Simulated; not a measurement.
The system is MgNi3C.

```xyz
5
Lattice="3.8089 0.0000 0.0000 0.0000 3.8089 0.0000 0.0000 0.0000 3.8089" Properties=species:S:1:pos:R:3 pbc="T T T"
Ni    1.9044    1.9044    0.0000
Ni    1.9044    0.0000    1.9044
Ni    0.0000    1.9044    1.9044
Mg    0.0000    0.0000    0.0000
C     1.9044    1.9044    1.9044
```

Base run:

| Quantity | Value |
| --- | --- |
| Program | unnamed code |
| Functional | PBEsol |
| Potentials or basis | built-in PAW |
| Cutoff | 420 eV (not typed: the program's choice for these potentials) |
| k mesh | 7 × 7 × 7 |
| Occupations | gaussian, width 0.02 eV |
| Spin | collinear spin, ferromagnetic start |
| Starting moments | [1.0, 1.0, 1.0, 0.0, 0.0] μB |

Its results: band gap on the k mesh none (metal or under the smearing width); pressure -5.3 GPa; net moment 0.00 μB per cell.

**Question.** The run is repeated on the same cell with these changes: functional from PBEsol to RPBE. What comes out?

**Answer.** Band gap on the k mesh none (metal or under the smearing width); pressure 5.8 GPa; net moment 0.00 μB per cell.

RPBE binds less tightly than PBEsol, so the same cell stands under more pressure.

Caveats: the PAW data sets come from PBE, with cores solved anew for the run's functional, which leaves a small shift of forces and pressure; the starting moments weren't kept.

Wall-clock times with 5 atoms in the input: RPBE single point, 5.9 s; PBEsol single point, 7.4 s. They ran on 2 threads of Arm Neoverse V1. Launch command: `dft run input.yaml --threads 2 --pin off --max-ram 5632MiB --backend cpu --events-out ev --progress --plain --runs-dir out`. Each time covers all that its run computed. The hosts were shared with other jobs. The program was a development build.
